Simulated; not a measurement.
# A point defect in GaAs: O on an As site

What does an O on an As site cost in GaAs, and how do its neighbours move? It is set in a cell of 32 host atoms.

Program: an electronic-structure code. Level of theory: DFT PBE, scalar-relativistic, plane waves, PAW. These are calculated values, not measurements.

3 further runs of the same task are left out: 3 set aside as unsound or not needed.

**1. The starting structure**

The structure is cubic, space group F-43m (No. 216). Conventional cell: a = 5.745 Å, b = 5.745 Å, c = 5.745 Å, α = 90.00°, β = 90.00°, γ = 90.00°. Ga (site symmetry -43m) is surrounded by 4 As at 2.49 Å. As (site symmetry -43m) has 4 Ga at 2.49 Å as nearest neighbours.

As a file:

```
Ga As
1.0
     0.00000    2.87269    2.87269
     2.87269    0.00000    2.87269
     2.87269    2.87269    0.00000
Ga As
1 1
Direct
  0.00000 0.00000 0.00000
  0.25000 0.25000 0.25000
```

This cell was relaxed beforehand with the same method: volume 23.71 Å³/atom, gap on the mesh 0.16 eV.

The perfect supercell (rows 1 1 -3; -3 1 1; 1 1 1 in vectors of this cell) comes from an earlier run at this level (32 atoms, E(σ→0) -138237.7406 eV, gap 1.90 eV on its own mesh).

**2. The defect cell**

The atom at (0.250, 0.750, 0.250) of the supercell is replaced. The other atoms start on their ideal sites. Its neighbours are 4 Ga at 2.49 Å.

**3. Relaxation at the host's cell**

File input.yaml:

```yaml
crystal:
  lattice:
    - [-5.7453846526, -5.7453846526, 5.7453846526]
    - [5.7453846526, -5.7453846526, -5.7453846526]
    - [5.7453846526, 5.7453846526, 5.7453846526]
  atoms:
    - { symbol: Ga, position: [0.25, 0.5, 0.25], spin: 0.2 }
    - { symbol: Ga, position: [0.0, 0.5, 0.5] }
    - { symbol: Ga, position: [0.5, 0.25, 0.25] }
    - { symbol: Ga, position: [0.25, 0.25, 0.5] }
    - { symbol: Ga, position: [0.0, 0.25, 0.75] }
    - { symbol: Ga, position: [0.75, 0.5, 0.75] }
    - { symbol: Ga, position: [0.5, 0.5, 0.0] }
    - { symbol: Ga, position: [0.0, 0.75, 0.25], spin: 0.2 }
    - { symbol: Ga, position: [0.75, 0.0, 0.25] }
    - { symbol: Ga, position: [0.5, 0.0, 0.5], spin: 0.2 }
    - { symbol: Ga, position: [0.25, 0.0, 0.75] }
    - { symbol: Ga, position: [0.0, 0.0, 0.0] }
    - { symbol: Ga, position: [0.75, 0.25, 0.0] }
    - { symbol: Ga, position: [0.75, 0.75, 0.5] }
    - { symbol: Ga, position: [0.5, 0.75, 0.75] }
    - { symbol: Ga, position: [0.25, 0.75, 0.0], spin: 0.2 }
    - { symbol: O, position: [0.25, 0.75, 0.25], spin: 0.2 }
    - { symbol: As, position: [0.0, 0.75, 0.5] }
    - { symbol: As, position: [0.5, 0.5, 0.25] }
    - { symbol: As, position: [0.25, 0.5, 0.5] }
    - { symbol: As, position: [0.0, 0.5, 0.75] }
    - { symbol: As, position: [0.75, 0.75, 0.75] }
    - { symbol: As, position: [0.5, 0.75, 0.0] }
    - { symbol: As, position: [0.0, 0.0, 0.25] }
    - { symbol: As, position: [0.75, 0.25, 0.25] }
    - { symbol: As, position: [0.5, 0.25, 0.5] }
    - { symbol: As, position: [0.25, 0.25, 0.75] }
    - { symbol: As, position: [0.0, 0.25, 0.0] }
    - { symbol: As, position: [0.75, 0.5, 0.0] }
    - { symbol: As, position: [0.75, 0.0, 0.5] }
    - { symbol: As, position: [0.5, 0.0, 0.75] }
    - { symbol: As, position: [0.25, 0.0, 0.0] }
  host:
    lattice:
      - [0.0, 2.8726923263, 2.8726923263]
      - [2.8726923263, 0.0, 2.8726923263]
      - [2.8726923263, 2.8726923263, 0.0]
    atoms:
      - { symbol: Ga, position: [0.0, 0.0, 0.0] }
      - { symbol: As, position: [0.25, 0.25, 0.25] }
basis:
  ecutwfc: 420
  xc_grid: 2
kpoints:
  mp_grid: { grid: [2, 2, 2], shift: [0.5, 0.5, 0.5] }
hamiltonian:
  xc: pbe
scf:
  occupations: { method: gaussian, width: 0.02 }
output:
  forces: true
  stress: false
  eigenvalues: true
  populations: true
  charged_corrections: { defect_position: [0.25, 0.75, 0.25] }
magnetization:
  spin_polarized: true
relax:
  adjacent_minimum: "off"
  f_tol: 0.025
  max_steps: 60
```

On the command line:

```sh
> dft run input.yaml --threads 8 --pin off --max-ram 22528MiB --backend cpu --events-out ev --progress --plain --runs-dir out
```

The log of the run, shortened:

```text
Warning: RAYON_NUM_THREADS=8 ignored (pool sized by the plan → 8); use --threads N
[...]
Pseudopotentials: kind: paw
Pseudopotential: Ga, paw, valence charge 13, recommended cutoff 420 eV (normal), Ga.paw
Pseudopotential: O, paw, valence charge 6, recommended cutoff 420 eV (normal), O.paw
Pseudopotential: As, paw, valence charge 15, recommended cutoff 420 eV (normal), As.paw
Functional definition: PBE
[...]
Crystal: 32 atoms, lattice volume = 758.608 Å³
Basis set: ecut = 420 eV, 14771 PW (Γ), exchange–correlation on 144×144×144 points (8 copies of the dense FFT grid, shifted against one another)
Bands: 264, of which v1, the nominal top of the filled ones, is band 220 counted from 1 (219 counted from 0)
Symmetry: 24 space group operations
Space group: I-43m (ITA 217), of the structure as read, at distance tolerance 9.1e-5 Å
Magnetic group: BNS 217.78 (UNI 1580), of the structure as read, at distance tolerance 9.1e-5 Å
k-points: 2 of 8 (time reversal used)
[...]
Starting moments: Σ|m| = 1 μB on 5 of 32 sites
[...]
SCF iter   1: F=—  HF=-133957.387061 eV  |F-HF|=—  |Δ(HF+E_count)|=         —  Δρ=4.53e-2 (↑4.53e-2 ↓4.45e-2)  dr2=1.28e2  dr2_m=3.18e-1  M=0.498 μB ∫|m|=0.518 μB  β_m=0.30  ethr=3.10e-3  ⟨swp⟩=6.0  Hψ=3843  notcnv=0
[...]
spin=Collinear: Resta preconditioning applied to the charge; magnetization (m = ρ↑ − ρ↓) channel mixes plain (no charge-response kernel on spin).
[...]
spin-set hold released at iteration 7 (site moments contracting): the magnetisation degrees of freedom join the quasi-Newton model from the next iteration; the mixer history was flushed
[...]
relax step   1: F+E_penalty+E_count = -133945.87277141 eV  Δ(F+E_penalty+E_count) = +0.000e0 eV  max|allowed force component| = 7.687e-1 eV/Å  Δτ_max = 0.0000 Å  (13 SCF iters, dr2 threshold 1.56e-5 eV, accepted)
[...]
relax step   2: F+E_penalty+E_count = -133946.67309499 eV  Δ(F+E_penalty+E_count) = -8.003e-1 eV  max|allowed force component| = 3.150e-1 eV/Å  Δτ_max = 0.1969 Å  (7 SCF iters, dr2 threshold 3.69e-5 eV, accepted)
[...]
spin=Collinear: Resta preconditioning applied to the charge; magnetization (m = ρ↑ − ρ↓) channel mixes plain (no charge-response kernel on spin).
[...]
SCF iter   5: F=—  HF=-133946.787362 eV  |F-HF|=—  |Δ(HF+E_count)|=   1.44e-4  Δρ=8.82e-5 (↑7.38e-5 ↓8.82e-5)  dr2=1.36e-4  dr2_m=2.64e-6  M=0.500 μB ∫|m|=0.524 μB  β_m=0.63  ethr=2.65e-7  ⟨swp⟩=2.0  Hψ=1565  notcnv=0  defer=150
```

**4. More of the same log: O on a As site (d), charge +0, atoms relaxed at the host's cell**

Output, continued, shortened:

```text
SCF iter   6: F=—  HF=-133946.787316 eV  |F-HF|=—  |Δ(HF+E_count)|=   4.61e-5  Δρ=3.04e-5 (↑2.66e-5 ↓3.04e-5)  dr2=2.14e-5  dr2_m=8.50e-7  M=0.500 μB ∫|m|=0.524 μB  β_m=0.72  ethr=3.09e-8  ⟨swp⟩=2.0  Hψ=1520  notcnv=0  defer=150
[...]
relax step   3: F+E_penalty+E_count = -133946.78733764 eV  Δ(F+E_penalty+E_count) = -1.142e-1 eV  max|allowed force component| = 1.027e-1 eV/Å  Δτ_max = 0.1205 Å  (8 SCF iters, dr2 threshold 6.20e-6 eV, accepted)
[...]
relax step   4: F+E_penalty+E_count = -133946.80331115 eV  Δ(F+E_penalty+E_count) = -1.597e-2 eV  max|allowed force component| = 9.210e-3 eV/Å  Δτ_max = 0.0258 Å  (7 SCF iters, dr2 threshold 1.12e-6 eV, accepted)
[...]
relax step   5: F+E_penalty+E_count = -133946.80331119 eV  Δ(F+E_penalty+E_count) = -3.088e-8 eV  max|allowed force component| = 9.212e-3 eV/Å  Δτ_max = 0.0000 Å  (2 SCF iters, accepted)
SCF converged after 2 iterations
Magnetization: 0.5000 μB (219.7500 up, 219.2500 down)
Absolute magnetization: 0.5139 μB (∫|ρ↑−ρ↓|, with the PAW one-centre terms)
Spin contamination: 0.0003 ħ² per cell (⟨S²⟩ above its minimum at these occupations)
[...]
Free energy (F): -133946.803311 eV
[...]
E sigma→0 (E₀):  -133946.801383 eV
Entropy (-TS):   -0.003857 eV (-0.121 meV/atom)
Fermi energy:    8.033610 eV
[...]
--- Forces (eV/Å), atoms counted from 1 ---
  atom   1  Ga    -0.00562534     0.00562534     0.00562534
  atom   2  Ga     0.00829645    -0.00921211     0.00829645
  atom   3  Ga     0.00829645     0.00921211    -0.00829645
  atom   4  Ga    -0.00921211    -0.00829645    -0.00829645
  atom   5  Ga     0.00921211     0.00829645    -0.00829645
  atom   6  Ga    -0.00829645     0.00829645     0.00921211
  atom   7  Ga     0.00921211    -0.00829645     0.00829645
  atom   8  Ga     0.00562534     0.00562534    -0.00562534
[...]
--- Band table (eV) ---
[...]
```

**5. The log goes on: O on a As site (d), charge +0, atoms relaxed at the host's cell**

The log, continued, shortened:

```text
[...]
--- Relaxed structure (5 steps of the walk, 5 accepted, 0 SCFs on fresh bases) ---
  F+E_penalty+E_count = -133946.80331119 eV   max|allowed force component| = 9.212e-3 eV/Å
  atoms:
    - { symbol: Ga, position: [0.24999999999999997, 0.5293087465133993, 0.24999999999999997] }
    - { symbol: Ga, position: [0.002405192247487713, 0.5024051922474877, 0.504133829825133] }
    - { symbol: Ga, position: [0.4975948077525122, 0.25172863757764524, 0.24999999999999997] }
    - { symbol: Ga, position: [0.24999999999999997, 0.25172863757764524, 0.49759480775251225] }
    - { symbol: Ga, position: [-0.004133829825133051, 0.2482713624223547, 0.7482713624223547] }
    - { symbol: Ga, position: [0.7482713624223547, 0.49586617017486695, 0.7482713624223547] }
    - { symbol: Ga, position: [0.504133829825133, 0.5024051922474877, 0.002405192247487713] }
[...]
    - { symbol: Ga, position: [0.25, 0.75, 0.029308746513399403] }
    - { symbol: O, position: [0.25, 0.7499999999999999, 0.25] }
    - { symbol: As, position: [0.004750947681958079, 0.7499999999999999, 0.4963794733173678] }
    - { symbol: As, position: [0.49637947331736776, 0.504750947681958, 0.25] }
    - { symbol: As, position: [0.24999999999999994, 0.5047509476819579, 0.49637947331736776] }
    - { symbol: As, position: [0.0036205266826321303, 0.5036205266826321, 0.7583714743645902] }
    - { symbol: As, position: [0.7499999999999999, 0.7499999999999999, 0.7499999999999999] }
    - { symbol: As, position: [0.4963794733173678, 0.7499999999999999, 0.004750947681958079] }
    - { symbol: As, position: [0.004750947681958093, -0.003620526682632144, 0.25] }
    - { symbol: As, position: [0.7499999999999999, 0.25, 0.25] }
    - { symbol: As, position: [0.49524905231804184, 0.2416285256354097, 0.49524905231804184] }
    - { symbol: As, position: [0.25, 0.25, 0.7499999999999999] }
    - { symbol: As, position: [0.003620526682632158, 0.25837147436459024, 0.003620526682632158] }
```

**6. The log goes on: O on a As site (d), charge +0, atoms relaxed at the host's cell**

Output, continued:

```text
    - { symbol: As, position: [0.7583714743645902, 0.5036205266826321, 0.0036205266826321303] }
    - { symbol: As, position: [0.7416285256354096, -0.004750947681958093, 0.49524905231804184] }
    - { symbol: As, position: [0.49524905231804184, -0.004750947681958093, 0.7416285256354096] }
    - { symbol: As, position: [0.25, -0.003620526682632144, 0.004750947681958093] }
--- Löwdin populations: 32 sites ---
  site symbol       q [e]    m [muB]
     0     Ga     12.7813     0.0587
     1     Ga     12.9480     0.0036
     2     Ga     12.9480     0.0036
     3     Ga     12.9480     0.0036
     4     Ga     12.9480     0.0036
     5     Ga     12.9480     0.0036
     6     Ga     12.9480     0.0036
     7     Ga     12.7813     0.0587
     8     Ga     12.9480     0.0036
     9     Ga     12.7813     0.0587
    10     Ga     12.9480     0.0036
    11     Ga     12.9480     0.0036
    12     Ga     12.9480     0.0036
    13     Ga     12.9480     0.0036
    14     Ga     12.9480     0.0036
    15     Ga     12.7813     0.0587
    16      O      6.5814     0.0272
    17     As     15.0186     0.0107
    18     As     15.0186     0.0107
    19     As     15.0186     0.0107
    20     As     15.0186     0.0107
    21     As     15.0164     0.0184
    22     As     15.0186     0.0107
    23     As     15.0186     0.0107
    24     As     15.0164     0.0184
    25     As     15.0186     0.0107
    26     As     15.0164     0.0184
    27     As     15.0186     0.0107
    28     As     15.0186     0.0107
    29     As     15.0186     0.0107
    30     As     15.0186     0.0107
    31     As     15.0186     0.0107
  spilling = 0.001469 (of n_electrons = 439.000000)
```

Wall time 4.2 min (8 threads of Intel Xeon at 2.50GHz (Skylake/Cascade Lake), shared host); peak memory 4 GiB.

Relaxation path:

```csv
step,energy from step 1 (eV/cell),largest force component (eV/Å)
1,0.0000,0.7687
2,-0.8003,0.3150
3,-0.9146,0.1027
4,-0.9305,0.0092
5,-0.9305,0.0092
```

Step 1 is the start. Step 5 solves the same geometry again.

The largest move, 0.29 Å, is shared by several atoms, Ga1 among them.

Total moment 0.50 μB. The largest moments inside atomic spheres (μB): no single atom.

**7. Energies of the defect**

| charge | E(defect cell) - E(host) (eV) | formation energy (eV) | moment over the host's (μB) | largest move (Å) | neighbours |
| --- | --- | --- | --- | --- | --- |
| 0 | 4290.939 | -0.23 | 0.50 | 0.29 | 4 Ga at 2.20 Å |

Atoms are taken from and returned to the elements' standard states: As -4856.136 eV, O -564.968 eV an atom at this level.

**8. What came out**

```
                                                  quantity           value
                                 formation energy, neutral        -0.23 eV
                                           moment, neutral         0.50 μB
nearest atoms after relaxation, one image of each, neutral  4 Ga at 2.20 Å
```

In words: The formation energy is negative (-0.23 eV) against the pure elements; that shows a strong bond to the host, and competing compounds set the real limit. The neutral defect changes the cell's moment by 0.50 μB (a fraction, from partly filled bands of the small cell). A cell of 32 sites leaves finite-size errors of tenths of an eV, or more where the defect fills or empties host bands. A distortion of lower symmetry was not tried. Where the defect's electrons or holes spill into a band, band filling in so small a cell adds more. Some runs ended without the moments they were started with.
